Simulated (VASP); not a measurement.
# Ce: kinetic-energy density

Ce, Fm-3m (no. 225), 1 atom in the cell. PBE; PAW potentials Ce (PBE set).

## Input

INCAR:
```
PREC = Accurate ; ENCUT = 520
EDIFF = 1E-7 ; ISMEAR = 1
SIGMA = 0.1 ; LREAL = False
LASPH = True ; ALGO = Normal
NELM = 100 ; ISIF = 2
LWAVE = False ; LCHARG = True
ISPIN = 2 ; MAGMOM = 1
LORBIT = 11 ; LMAXMIX = 6
LTAU = True
```

KPOINTS:
```
k-points
0
Gamma
  8 8 8
```

POSCAR:
```
Ce
1.0
    0.0000000000      2.5806000000      2.5806000000
    2.5806000000      0.0000000000      2.5806000000
    2.5806000000      2.5806000000      0.0000000000
Ce
1
Direct
    0.0000000000      0.0000000000      0.0000000000
```

Commands:
```
cat potpaw_PBE.64/Ce/POTCAR > POTCAR
mpirun -np 1 vasp_std > vasp.out
```

## Result

- Kinetic energy of the pseudo orbitals (eV): 161.27

VASP 6.6.1 took 21 s on 1 core (Intel Xeon 6975P-C (Granite Rapids)), a shared host.
